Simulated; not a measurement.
Trial inputs on NbW

The reference input for the program (plane-wave DFT with PAW):

```yaml
crystal:
  lattice:
    - [1.61742925, -2.2736268592, 0.0]
    - [1.61742925, 2.2736268592, 0.0]
    - [0.0, 0.0, 4.5984946638]
  atoms:
    - { symbol: Nb, position: [0.0, 0.0, 0.0] }
    - { symbol: W, position: [0.5, 0.5, 0.5] }
basis:
  ecutwfc: 420
kpoints:
  mp_grid: { grid: [6, 6, 4] }
hamiltonian:
  xc: pbe
scf:
  occupations: { method: gaussian, width: 0.1 }
output:
  forces: true
  stress: true
  eigenvalues: true
```

Command:

```bash
dft run input.yaml --threads 1 --pin off --max-ram 1331MiB --backend cpu --events-out ev --progress --plain --runs-dir out
```

The run converges in 6 SCF iterations on 39 irreducible k-points: pressure 0.27 GPa, no gap.

Settings here are deliberately varied, not converged. Each trial's input is given as a difference from the reference's; energies are extrapolated to zero smearing where there is one, and pressure is positive in compression. Charged cells sit in a uniform background, and their pressures hang on that convention.

Trial 1:

```diff
-basis:
-  ecutwfc: 420
+basis: {}
 kpoints:
-  mp_grid: { grid: [6, 6, 4] }
+  mp_grid: { grid: [1, 1, 1], shift: [0.25, 0.25, 0.25] }
+  band_path: { path: [VBM, CBM], npoints: 5 }
 scf:
-  occupations: { method: gaussian, width: 0.1 }
+  occupations: { method: fermi_dirac, width: "300 K" }
+  max_iter: 100
```

What does the program give?

The run converges in 7 SCF iterations on 1 irreducible k-point: energy 1.42 eV per atom above the reference, pressure 22.79 GPa, no gap.

Trial 2:

```diff
 kpoints:
-  mp_grid: { grid: [6, 6, 4] }
+  mp_grid: { kspacing: 0.62 }
 hamiltonian:
-  xc: pbe
+  xc: pbesol
 scf:
+  max_iter: 30
+  convergence: { dr2_threshold: "1e-4 eV" }
+relax:
+  adjacent_minimum: "off"
+  f_tol: 0.05
+  max_steps: 10
+  cell: { fix: [shape] }
```

How does this run end?

The relaxation ends after 5 steps and 30 SCF iterations, 8.55 meV per atom in free energy under its start, at 16.48 Å³/atom: pressure 0.04 GPa, no gap. It warns that the SCF threshold is loose for the forces; that the SCF threshold is loose for the stress.

Trial 3:

```diff
+total_charge: 0.25
 basis:
-  ecutwfc: 420
+  ecutwfc: "8 Ha"
```

What happens?

The run converges in 7 SCF iterations on 39 irreducible k-points: pressure 8.21 GPa (with the neutralising background of the charged cell) (unreliable at so low a cutoff), no gap. It warns that the cutoff lies under the recommended one, 420 eV for these potentials.

Trial 4:

```diff
 basis:
-  ecutwfc: 420
+  ecutwfc: "13 Ha"
 scf:
+  n_extra_bands: 12
+  max_iter: 79
+magnetization:
+  spin_polarized: true
+  initial_magnetization: 31
```

How does this run end?

The program refuses the input:

```text
Error: inconsistent input (scf.n_extra_bands): n_bands = 26 cannot host the net starting moment |Σ_I m_I| = 31.0000 μB: with N_el = 27 the majority spin channel must hold (N_el + |M|)/2 = 29.0000 electrons at no more than one per band — at least 29 bands (26 bands cap the reachable moment at 2·n_bands − N_el = 25.0000 μB) …
```

Next try, with these keys changed back:

```diff
 scf:
-  n_extra_bands: 12
```

The run converges in 13 SCF iterations on 39 irreducible k-points: energy 1.98 meV per atom above the reference, pressure 0.29 GPa, no gap, cell moment 0.00 μB. It warns that the cutoff lies under the recommended one, 420 eV for these potentials; that an atom started with the most moment that its open shells hold, not with the one typed; that the starting moments were lost.

Trial 5:

```diff
 kpoints:
-  mp_grid: { grid: [6, 6, 4] }
+  mp_grid: { grid: [2, 2, 1] }
 scf:
-  occupations: { method: gaussian, width: 0.1 }
+  occupations: { method: gaussian, width: 0.77 }
+  max_iter: 80
+  convergence: { dr2_threshold: "1e-7 eV" }
```

What happens?

The run converges in 6 SCF iterations on 3 irreducible k-points: energy 1.04 eV per atom below the reference, pressure -15.35 GPa, no gap. It warns that the SCF threshold is loose for the stress.

Trial 6:

```diff
 crystal:
   atoms:
-    - { symbol: Nb, position: [0.0, 0.0, 0.0] }
-    - { symbol: W, position: [0.5, 0.5, 0.5] }
+    - { symbol: Nb, position: [0.0, 0.0, 0.0], spin: -5.0 }
+    - { symbol: W, position: [0.5, 0.5, 0.5], spin: 5.0 }
+  symmetry: { detect: true }
+total_charge: 0.1
 kpoints:
-  mp_grid: { grid: [6, 6, 4] }
+  mp_grid: { grid: [2, 2, 1] }
 scf:
-  occupations: { method: gaussian, width: 0.1 }
+  occupations: { method: tetrahedron }
+  lower_state_search: "off"
 output:
+  populations: true
+magnetization:
+  spin_polarized: true
```

What happens?

The run converges in 15 SCF iterations on 3 irreducible k-points: pressure -12.27 GPa (with the neutralising background of the charged cell), no gap, cell moment 0.00 μB. It warns that the printed bands weren't solved further after the SCF; that the starting moments were lost; that the state wasn't tested for a lower one; that forces and stress under tetrahedra may miss the energy's slope.

Trial 7:

```diff
 basis:
-  ecutwfc: 420
+  ecutwfc: "41 Ry"
 kpoints:
-  mp_grid: { grid: [6, 6, 4] }
+  mp_grid: { kspacing: 1.4 }
 hamiltonian:
-  xc: pbe
+  xc: pw92
 scf:
+  eigensolver: { kind: davidson }
+  max_iter: 95
```

What happens?

The run converges in 6 SCF iterations on 3 irreducible k-points: pressure -28.89 GPa, no gap.

Trial 8:

```diff
 basis:
-  ecutwfc: 420
+  ecutwfc: "46 Ry"
+  ecutrho_ratio: 2
 kpoints:
-  mp_grid: { grid: [6, 6, 4] }
+  mp_grid: { kspacing: 0.42 }
 scf:
+  max_iter: 64
```

What does the program give?

The run converges in 6 SCF iterations on 39 irreducible k-points: energy 0.89 meV per atom below the reference, pressure 0.26 GPa, no gap. It warns that the density cutoff lies under the recommended one.

Trial 9:

```diff
 kpoints:
-  mp_grid: { grid: [6, 6, 4] }
+  mp_grid: { grid: [3, 2, 2] }
 hamiltonian:
-  xc: pbe
+  xc: pw92
+accuracy: medium
```

What happens?

The run converges in 6 SCF iterations on 8 irreducible k-points: pressure -22.58 GPa, no gap. It warns that the mesh lowers the symmetry.

Trial 10:

```diff
 scf:
-  occupations: { method: gaussian, width: 0.1 }
+  occupations: { method: gaussian, width: 0.018 }
+  n_extra_bands: 8
```

What does the program give?

The run converges in 6 SCF iterations on 39 irreducible k-points: energy 0.20 meV per atom above the reference, pressure 0.22 GPa, no gap.

Timing: 11 of the runs behind this (inputs of 2 atoms) took 1.9 to 25 s of wall time each (median 3.9 s), on one thread (processor not recorded). For example: PBE single point (8 runs), 1.9 to 25 s each; PBEsol cell relaxation, 13 s. Each time covers all that its run computed. The program was a development build.
